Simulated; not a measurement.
# BaF2 (Frankdicksonite) (Fm-3m): settings compared

One crystal, BaF2 (Frankdicksonite), is run at these levels: PBE, LDA, PBEsol; tasks: band structure.

All numbers are computed with an electronic-structure code; they aren't measurements. Logs are shortened: lines on timing, memory, paths and dates and some standing lists are left out, and cuts for length are marked.

## Step 1: Starting point

The structure is cubic, space group Fm-3m (No. 225). Conventional cell: a = 6.200 Å, b = 6.200 Å, c = 6.200 Å, α = 90.00°, β = 90.00°, γ = 90.00°. Ba (site symmetry m-3m) has 8 F at 2.68 Å as nearest neighbours. Around F (site symmetry -43m) lie 4 Ba at 2.68 Å.

## Step 2: Band structure, PBE, spin-orbit coupling, no magnetisation

File input.yaml:

```yaml
crystal:
  lattice:
    - [0.0, 3.10005, 3.10005]
    - [3.10005, 0.0, 3.10005]
    - [3.10005, 3.10005, 0.0]
  atoms:
    - { symbol: Ba, position: [0.0, 0.0, 0.0] }
    - { symbol: F, position: [0.75, 0.75, 0.75] }
    - { symbol: F, position: [0.25, 0.25, 0.25] }
hamiltonian:
  xc: pbe
  pseudopotentials: { kind: paw_fr }
magnetization:
  noncollinear: true
  spin_orbit: true
kpoints:
  mp_grid: { grid: [6, 6, 6] }
  band_path:
    path:
      - [[0.0, 0.0, 0.0], [0.5, 0.0, 0.5], [0.5, 0.25, 0.75], [0.375, 0.375, 0.75], [0.0, 0.0, 0.0], [0.5, 0.5, 0.5], [0.625, 0.25, 0.625], [0.5, 0.25, 0.75], [0.5, 0.5, 0.5], [0.375, 0.375, 0.75]]
      - [[0.625, 0.25, 0.625], [0.5, 0.0, 0.5]]
    npoints: 14
scf:
  occupations: { method: fermi_dirac, width: 0.05 }
  n_extra_bands: 7
output:
  forces: true
  stress: true
  eigenvalues: true
  fatbands: true
```

Potentials or basis: built-in PAW.

The run is started by

```
$ dft run input.yaml --threads 2 --pin off --max-ram 5632MiB --backend cpu --events-out ev --progress --plain --runs-dir out
```

The log of the run:

```text
Warning: RAYON_NUM_THREADS=2 ignored (pool sized by the plan → 2); use --threads N
scf.n_extra_bands = 7 over 24 filled bands (N_el = 24.0): the run solves 31 bands
Engine: dft, aarch64-unknown-linux-gnu
Pseudopotentials: kind: paw_fr
Pseudopotential: Ba, paw_fr, valence charge 10, recommended cutoff 420 eV (normal), Ba.paw#standard-fr
Pseudopotential: F, paw_fr, valence charge 7, recommended cutoff 420 eV (normal), F.paw#standard-fr
Functional definition: PBE
  parameter kappa = 0.804
  parameter beta = 0.06672455060314922
  exchange = pbe_x(kappa = kappa, mu = beta*pi^2/3)
  correlation = pbe_c(beta = beta)
non-collinear run that drives no moment, with spin-orbit: no starting moment large enough to seed its density (crystal.atoms[].spin), no starting occupations that ask for one, no magnetisation constraint and no magnetic field, so the semilocal B_xc is pinned to zero
Crystal: 3 atoms, lattice volume = 59.585 Å³
Basis set: ecut = 420 eV, 1211 PW (Γ), exchange–correlation on 60×60×60 points (8 copies of the dense FFT grid, shifted against one another)
Bands: 31, of which v1, the nominal top of the filled ones, is band 24 counted from 1 (23 counted from 0)
Symmetry: 48 space group operations + 48 with time reversal
Magnetic group: BNS 225.117 (UNI 1619), of the structure as read, at distance tolerance 3.9e-5 Å
k-points: 16 of 216
Projection manifold: j_resolved (fully-relativistic pseudo-atomic orbitals)
Non-local potential: Ba, projectors of the file, l = 0: 3, l = 1: 4, l = 2: 4, l = 3: 4
Non-local potential: F, projectors of the file, l = 0: 2, l = 1: 4, l = 2: 2
PAW form: soft (Blöchl's): semilocal exchange-correlation on the pseudo side does not see the compensation charge
PAW one-centre angular grid: Ba, 194 points (default); XC on 64 Gauss nodes
PAW one-centre angular grid: F, 110 points (default); XC on 64 Gauss nodes
Initial density: superposition of atomic densities (chi_scale 0.1, normalization cell, long waves kept (reshape's long-wave potential 0.00 eV rms))
Initial wavefunctions: pseudopotential atomic-orbital guess
Functional: x = pbe(κ = 0.804, μ = 0.2195149727645171), c = pbe(β = 0.06672455060314922)
SCF iter   1: F=—  HF=-7579.994694 eV  |F-HF|=—  |Δ(HF+E_count)|=         —  Δρ=1.41e-1  dr2=1.06e1  dr2_m=0.00e0 (ungated)  ethr=3.10e-3  |M|=0.00e0 ∫|m|=0.00e0 μB  |m|>n=0.0e0 m-floor=0.0e0 τ_xc=0.0e0  β_m=0.30  ⟨swp⟩=16.9  Hψ=4245  notcnv=0  defer=2
preconditioner: auto → none  [insulator: Δε(μ)=4.374 eV  Ē_g=13.570 eV  σ=0.050 eV  W_gap=1.00  n_scr=14 (ndim 8)  ℏωp=22.6 eV  f_vac=0.000  D(μ)=0.00/eV (n_scr^D=0)  ε∞_Penn≈3.8]
SCF iter   2: F=—  HF=-7577.276364 eV  |F-HF|=—  |Δ(HF+E_count)|=    2.72e0  Δρ=2.94e-2  dr2=6.68e-1  dr2_m=0.00e0 (ungated)  ethr=3.10e-3  |M|=0.00e0 ∫|m|=0.00e0 μB  |m|>n=0.0e0 m-floor=0.0e0 τ_xc=0.0e0  β_m=0.30  ⟨swp⟩=4.6  Hψ=1482  notcnv=0  defer=24
SCF iter   3: F=—  HF=-7577.159330 eV  |F-HF|=—  |Δ(HF+E_count)|=   1.17e-1  Δρ=1.46e-2  dr2=2.20e-1  dr2_m=0.00e0 (ungated)  ethr=2.78e-3  |M|=0.00e0 ∫|m|=0.00e0 μB  |m|>n=0.0e0 m-floor=0.0e0 τ_xc=0.0e0  β_m=0.50  ⟨swp⟩=3.2  Hψ=851  notcnv=0  defer=24
SCF iter   4: F=—  HF=-7577.163415 eV  |F-HF|=—  |Δ(HF+E_count)|=   4.08e-3  Δρ=3.29e-3  dr2=5.95e-3  dr2_m=0.00e0 (ungated)  ethr=9.15e-4  |M|=0.00e0 ∫|m|=0.00e0 μB  |m|>n=0.0e0 m-floor=0.0e0 τ_xc=0.0e0  β_m=0.65  ⟨swp⟩=3.0  Hψ=968  notcnv=0  defer=24
SCF iter   5: F=—  HF=-7577.169941 eV  |F-HF|=—  |Δ(HF+E_count)|=   6.53e-3  Δρ=6.78e-4  dr2=3.07e-4  dr2_m=0.00e0 (ungated)  ethr=2.48e-5  |M|=0.00e0 ∫|m|=0.00e0 μB  |m|>n=0.0e0 m-floor=0.0e0 τ_xc=0.0e0  β_m=0.67  ⟨swp⟩=2.8  Hψ=942  notcnv=0  defer=24
SCF iter   6: F=—  HF=-7577.169870 eV  |F-HF|=—  |Δ(HF+E_count)|=   7.12e-5  Δρ=1.00e-4  dr2=7.60e-6  dr2_m=0.00e0 (ungated)  ethr=1.28e-6  |M|=0.00e0 ∫|m|=0.00e0 μB  |m|>n=0.0e0 m-floor=0.0e0 τ_xc=0.0e0  β_m=0.84  ⟨swp⟩=2.4  Hψ=758  notcnv=0  defer=24
SCF iter   7: F=—  HF=-7577.169870 eV  |F-HF|=—  |Δ(HF+E_count)|=   9.11e-8  Δρ=3.38e-5  dr2=9.56e-7  dr2_m=0.00e0 (ungated)  ethr=3.17e-8  |M|=0.00e0 ∫|m|=0.00e0 μB  |m|>n=0.0e0 m-floor=0.0e0 τ_xc=0.0e0  β_m=0.76  ⟨swp⟩=2.0  Hψ=760  notcnv=0  defer=24
SCF iter   8: F=-7577.169869 eV  HF=-7577.169869 eV  |F-HF|=6.48e-8  |Δ(HF+E_count)|=   3.26e-7  Δρ=9.30e-6  dr2=7.30e-8  dr2_m=0.00e0 (ungated)  ethr=4.17e-10  |M|=0.00e0 ∫|m|=0.00e0 μB  |m|>n=0.0e0 m-floor=0.0e0 τ_xc=0.0e0  ⟨swp⟩=14.8  Hψ=3684  notcnv=0
SCF 1 converged in 8 iterations: F = -7577.169869 eV  dr2 = 7.30e-8
NSCF: frozen V_eff on 142 k-points
SCF converged after 8 iterations
Magnetization: |M| = 0.0000 μB,  M = (+0.0000, +0.0000, +0.0000) μB
Absolute magnetization: 0.0000 μB (∫|m|)
  site 0: m = (+0.0000, +0.0000, +0.0000) μB, |m| = 0.0000 μB  (R = 1.11 Å)
  site 1: m = (+0.0000, +0.0000, +0.0000) μB, |m| = 0.0000 μB  (R = 1.11 Å)
  site 2: m = (+0.0000, +0.0000, +0.0000) μB, |m| = 0.0000 μB  (R = 1.11 Å)
Free energy (F): -7577.169869 eV
Harris-Foulkes:  -7577.169869 eV  (|F-HF|=6.48e-8)
Internal energy: -7577.169869 eV  (E = F + TS)
E sigma→0 (E₀):  -7577.169869 eV
Fermi energy:    6.655775 eV
--- Per-component energies (eV) ---
  E_band       = -101.897335
  E_kinetic    = 583.890434
  E_local      = -1550.401030  (includes V_loc(G=0)·N_el)
  E_nonlocal   = 203.494973
  E_hartree    = 586.060754
  E_xc         = -330.104439
  E_vxc        = -343.161348  (∫ρ·V_xc dr)
  E_paw        = -5631.173688  (= ΣΔE_a)
  E_vpaw       = -167.854092  (= ΣTr[D̂ρ^β])
  E_aug_tail   = 0.004137  (compensation charges beyond the density's cutoff)
  E_ewald      = -1438.941011
  E_smearing   = -0.000000  (= −TS)
  E_closure    = 0.000000  (closes the sum)
  Σ components = -7577.169869   (vs F -7577.169869, Δ=0.00e0)
--- Forces (eV/Å), atoms counted from 1 ---
  atom   1  Ba     0.00000000     0.00000000     0.00000000
  atom   2  F     -0.00000000     0.00000000     0.00000000
  atom   3  F     -0.00000000    -0.00000000    -0.00000000
  max |Σ_I F_I| component: 9.25e-18 eV/Å
--- Stress (GPa, compression-positive) ---
        1.266337      -0.000000       0.000000
       -0.000000       1.266337       0.000000
        0.000000      -0.000000       1.266337
  P = ⅓ Tr σ = 1.2663 GPa (12.663 kbar)
--- Band table (eV; the first three rows and the last of 16) ---
  k-point 0: bands = ["-19.8192", "-19.8192", "-15.8043", "-15.8043", "-15.7338", "-15.7338", "-6.0978", "-6.0978", "-4.0613", "-4.0613", "-4.0613", "-4.0613", "1.6236", "1.6236", "1.6655", "1.6655", "1.6655", "1.6655", "2.9466", "2.9466", "3.0758", "3.0758", "3.0758", "3.0758", "9.9601", "9.9601", "12.4025", "12.4025", "12.4025", "12.4025", "14.5677"]
  k-point 1: bands = ["-19.7671", "-19.7671", "-15.8327", "-15.8327", "-15.7959", "-15.7959", "-6.1254", "-6.1254", "-4.1203", "-4.1203", "-4.1103", "-4.1103", "1.7450", "1.7450", "1.7795", "1.7795", "1.9274", "1.9274", "2.8345", "2.8345", "2.9789", "2.9789", "3.0494", "3.0494", "10.5526", "10.5526", "12.3749", "12.3749", "12.3758", "12.3758", "14.2507"]
  k-point 2: bands = ["-19.6565", "-19.6565", "-15.9640", "-15.9640", "-15.8527", "-15.8527", "-6.1769", "-6.1769", "-4.2242", "-4.2242", "-4.2035", "-4.2035", "1.9481", "1.9481", "1.9831", "1.9831", "2.4712", "2.4712", "2.5901", "2.5901", "2.9047", "2.9047", "3.0236", "3.0236", "11.6269", "11.6269", "12.3673", "12.3673", "12.3736", "12.3736", "13.4985"]
  k-point 15: bands = ["-19.5190", "-19.5190", "-16.0693", "-16.0693", "-15.9728", "-15.9728", "-6.2481", "-6.2481", "-4.4573", "-4.4573", "-4.1725", "-4.1725", "1.8259", "1.8259", "2.5820", "2.5820", "2.7668", "2.7668", "2.8212", "2.8212", "2.8305", "2.8305", "2.9362", "2.9362", "10.6308", "10.6308", "12.5949", "12.5949", "13.1946", "13.1946", "13.7376"]
```

Wall time 31 s (2 threads of Arm Neoverse V1, shared host); peak memory 0.53 GiB.

Results:

| Quantity | Value |
| --- | --- |
| Free energy | -7577.1699 eV |
| Pressure | 1.3 GPa |
| Band gap on the k mesh | 6.84 eV, indirect (least direct gap 6.88 eV) |
| Band gap along the path | 6.82 eV, indirect (least direct gap 6.88 eV) |

Levels at the corners of the path, in eV from the valence-band top:
```
point  band 22  band 23  band 24  band 25  band 26  band 27
    Γ    -0.07    -0.07    -0.07     6.82     6.82     9.26
    X    -0.26    -0.17    -0.17     7.30     7.30     9.07
    W    -0.31    -0.23    -0.23     7.56     7.56     9.79
    K    -0.23    -0.17    -0.17     7.56     7.56     9.42
    Γ    -0.07    -0.07    -0.07     6.82     6.82     9.26
    L    -0.24    -0.11    -0.11     9.14     9.14     9.24
    U    -0.23    -0.17    -0.17     7.56     7.56     9.42
    W    -0.31    -0.23    -0.23     7.56     7.56     9.79
    L    -0.24    -0.11    -0.11     9.14     9.14     9.24
    K    -0.23    -0.17    -0.17     7.56     7.56     9.42
    U    -0.23    -0.17    -0.17     7.56     7.56     9.42
    X    -0.26    -0.17    -0.17     7.30     7.30     9.07
```

Caveat: the pressure holds a Pulay correction of +0.4 GPa for the finite cutoff.

## Step 3: Band structure, LDA

input.yaml, as its differences from that of step 2:

```diff
@@ -10,9 +10,6 @@
 hamiltonian:
-  xc: pbe
-  pseudopotentials: { kind: paw_fr }
-magnetization:
-  noncollinear: true
-  spin_orbit: true
+  xc: lda
+  pseudopotentials: { kind: paw }
 kpoints:
-  mp_grid: { grid: [6, 6, 6] }
+  mp_grid: { grid: [8, 8, 8] }
   band_path:
@@ -29,2 +26,2 @@
   eigenvalues: true
-  fatbands: true
+  fatbands: false
```

Potentials or basis: built-in PAW.

The run is started by

```
$ dft run input.yaml --threads 2 --pin off --max-ram 5632MiB --backend cpu --events-out ev --progress --plain --runs-dir out
```

It took 2.8 s on 2 threads of Arm Neoverse V1, shared host; peak memory 0.33 GiB.

Results (log left out):

```yaml
Free_energy: -7373.2829 eV
Pressure: -4.6 GPa
Band_gap_on_the_k_mesh: 6.45 eV, indirect (least direct gap 6.56 eV)
Band_gap_along_the_path: 6.45 eV, indirect (least direct gap 6.56 eV)
```

Levels at the corners of the path, in eV from the valence-band top:
| point | band 9 | band 10 | band 11 | band 12 | band 13 | band 14 | band 15 | band 16 |
| --- | --- | --- | --- | --- | --- | --- | --- | --- |
| Γ | -1.53 | -0.11 | -0.11 | -0.11 | 6.45 | 9.18 | 9.18 | 11.40 |
| X | -0.37 | -0.33 | -0.33 | -0.17 | 7.07 | 8.98 | 10.76 | 12.05 |
| W | -0.36 | -0.36 | -0.32 | -0.23 | 7.33 | 9.77 | 9.84 | 9.84 |
| K | -0.55 | -0.35 | -0.23 | -0.18 | 7.33 | 9.33 | 9.90 | 10.64 |
| Γ | -1.53 | -0.11 | -0.11 | -0.11 | 6.45 | 9.18 | 9.18 | 11.40 |
| L | -0.69 | -0.38 | -0.18 | -0.18 | 9.03 | 9.15 | 9.15 | 9.17 |
| U | -0.55 | -0.35 | -0.23 | -0.18 | 7.33 | 9.33 | 9.90 | 10.64 |
| W | -0.36 | -0.36 | -0.32 | -0.23 | 7.33 | 9.77 | 9.84 | 9.84 |
| L | -0.69 | -0.38 | -0.18 | -0.18 | 9.03 | 9.15 | 9.15 | 9.17 |
| K | -0.55 | -0.35 | -0.23 | -0.18 | 7.33 | 9.33 | 9.90 | 10.64 |
| U | -0.55 | -0.35 | -0.23 | -0.18 | 7.33 | 9.33 | 9.90 | 10.64 |
| X | -0.37 | -0.33 | -0.33 | -0.17 | 7.07 | 8.98 | 10.76 | 12.05 |

Caveat: the pressure holds a Pulay correction of +0.6 GPa for the finite cutoff; spin-orbit coupling is left out, which moves the levels of the heavy elements; the PAW data sets come from PBE, with cores solved anew for the run's functional, which leaves a small shift of forces and pressure.

## Step 4: Band structure, LDA, spin-orbit coupling, no magnetisation

input.yaml, as its differences from that of step 3:

```diff
@@ -11,5 +11,8 @@
   xc: lda
-  pseudopotentials: { kind: paw }
+  pseudopotentials: { kind: paw_fr }
+magnetization:
+  noncollinear: true
+  spin_orbit: true
 kpoints:
-  mp_grid: { grid: [8, 8, 8] }
+  mp_grid: { grid: [6, 6, 6] }
   band_path:
@@ -26,2 +29,6 @@
   eigenvalues: true
-  fatbands: false
+  fatbands: true
+  write_density: true
+  write_potential: true
+  elf: true
+  volumetric_format: npy
```

The run is started by

```
$ dft run input.yaml --threads 2 --pin off --max-ram 5632MiB --backend cpu --events-out ev --progress --plain --runs-dir out
```

It took 33 s on 2 threads of Arm Neoverse V1, shared host; peak memory 0.55 GiB.

The run converged. Its results:

| Item | Value |
| --- | --- |
| Free energy | -7377.8761 eV |
| Pressure | -4.6 GPa |
| Band gap on the k mesh | 6.46 eV, indirect (least direct gap 6.51 eV) |
| Band gap along the path | 6.44 eV, indirect (least direct gap 6.51 eV) |

Levels at the corners of the path, in eV from the valence-band top:
```tsv
point	band 21	band 22	band 23	band 24	band 25	band 26	band 27	band 28
Γ	-0.08	-0.08	-0.08	-0.08	6.44	6.44	9.17	9.17
X	-0.26	-0.26	-0.18	-0.18	7.06	7.06	8.96	8.96
W	-0.32	-0.32	-0.24	-0.24	7.32	7.32	9.71	9.71
K	-0.25	-0.25	-0.17	-0.17	7.31	7.31	9.31	9.31
Γ	-0.08	-0.08	-0.08	-0.08	6.44	6.44	9.17	9.17
L	-0.25	-0.25	-0.12	-0.12	9.00	9.00	9.13	9.13
U	-0.25	-0.25	-0.17	-0.17	7.31	7.31	9.31	9.31
W	-0.32	-0.32	-0.24	-0.24	7.32	7.32	9.71	9.71
L	-0.25	-0.25	-0.12	-0.12	9.00	9.00	9.13	9.13
K	-0.25	-0.25	-0.17	-0.17	7.31	7.31	9.31	9.31
U	-0.25	-0.25	-0.17	-0.17	7.31	7.31	9.31	9.31
X	-0.26	-0.26	-0.18	-0.18	7.06	7.06	8.96	8.96
```

Caveat: the pressure holds a Pulay correction of +0.6 GPa for the finite cutoff; the PAW data sets come from PBE, with cores solved anew for the run's functional, which leaves a small shift of forces and pressure.

## Step 5: Band structure, PBEsol

input.yaml, as its differences from that of step 4:

```diff
@@ -10,9 +10,6 @@
 hamiltonian:
-  xc: lda
-  pseudopotentials: { kind: paw_fr }
-magnetization:
-  noncollinear: true
-  spin_orbit: true
+  xc: pbesol
+  pseudopotentials: { kind: paw }
 kpoints:
-  mp_grid: { grid: [6, 6, 6] }
+  mp_grid: { grid: [8, 8, 8] }
   band_path:
@@ -29,3 +26,3 @@
   eigenvalues: true
-  fatbands: true
+  fatbands: false
   write_density: true
```

The run is started by

```
$ dft run input.yaml --threads 2 --pin off --max-ram 5632MiB --backend cpu --events-out ev --progress --plain --runs-dir out
```

Run time: 3 s. Hardware: 2 threads of Arm Neoverse V1, shared host; peak memory 0.35 GiB.

Results (log left out):

| Property | Result |
| --- | --- |
| Free energy | -7469.6094 eV |
| Pressure | -1.8 GPa |
| Band gap on the k mesh | 6.70 eV, indirect (least direct gap 6.80 eV) |
| Band gap along the path | 6.70 eV, indirect (least direct gap 6.80 eV) |

Levels at the corners of the path, in eV from the valence-band top:
| point | band 8 | band 9 | band 10 | band 11 | band 12 | band 13 | band 14 | band 15 | band 16 | band 17 |
| --- | --- | --- | --- | --- | --- | --- | --- | --- | --- | --- |
| Γ | -1.51 | -1.51 | -0.10 | -0.10 | -0.10 | 6.70 | 9.20 | 9.20 | 11.40 | 11.40 |
| X | -0.36 | -0.36 | -0.33 | -0.33 | -0.17 | 7.24 | 8.98 | 10.73 | 11.99 | 11.99 |
| W | -0.61 | -0.36 | -0.36 | -0.31 | -0.22 | 7.51 | 9.80 | 9.86 | 9.86 | 12.01 |
| K | -0.54 | -0.54 | -0.35 | -0.23 | -0.18 | 7.50 | 9.35 | 9.92 | 10.66 | 11.63 |
| Γ | -1.51 | -1.51 | -0.10 | -0.10 | -0.10 | 6.70 | 9.20 | 9.20 | 11.40 | 11.40 |
| L | -1.10 | -0.67 | -0.37 | -0.18 | -0.18 | 9.08 | 9.20 | 9.20 | 9.46 | 11.60 |
| U | -0.54 | -0.54 | -0.35 | -0.23 | -0.18 | 7.50 | 9.35 | 9.92 | 10.66 | 11.63 |
| W | -0.61 | -0.36 | -0.36 | -0.31 | -0.22 | 7.51 | 9.80 | 9.86 | 9.86 | 12.01 |
| L | -1.10 | -0.67 | -0.37 | -0.18 | -0.18 | 9.08 | 9.20 | 9.20 | 9.46 | 11.60 |
| K | -0.54 | -0.54 | -0.35 | -0.23 | -0.18 | 7.50 | 9.35 | 9.92 | 10.66 | 11.63 |
| U | -0.54 | -0.54 | -0.35 | -0.23 | -0.18 | 7.50 | 9.35 | 9.92 | 10.66 | 11.63 |
| X | -0.36 | -0.36 | -0.33 | -0.33 | -0.17 | 7.24 | 8.98 | 10.73 | 11.99 | 11.99 |

Caveat: the pressure holds a Pulay correction of +0.4 GPa for the finite cutoff; spin-orbit coupling is left out, which moves the levels of the heavy elements; the PAW data sets come from PBE, with cores solved anew for the run's functional, which leaves a small shift of forces and pressure. PBEsol gaps usually lie below the measured ones, often by a third to a half.

## Step 6: The runs side by side

| level | spin | k mesh | gap on the mesh (eV) | pressure (GPa) |
| --- | --- | --- | --- | --- |
| PBE | SOC, no magnetisation | 6 × 6 × 6 | 6.84 | 1.3 |
| LDA | off | 8 × 8 × 8 | 6.45 | -4.6 |
| LDA | SOC, no magnetisation | 6 × 6 × 6 | 6.46 | -4.6 |
| PBEsol | off | 8 × 8 × 8 | 6.70 | -1.8 |

Alike in all rows: task band structure; potentials or basis built-in PAW; cell as given; cutoff (eV) 420; smearing fermi-dirac 0.05 eV.

The pressure there spans -4.6 GPa (LDA) to 1.3 GPa (PBE); a positive pressure means that this level wants a larger cell, a negative one a smaller.

Caveats: the PAW data sets come from PBE, with cores solved anew for the run's functional, which leaves a small shift of forces and pressure (some runs); spin-orbit coupling is left out, which moves the levels of the heavy elements (some runs).

Absolute energies hang on the potentials; compare differences alone.
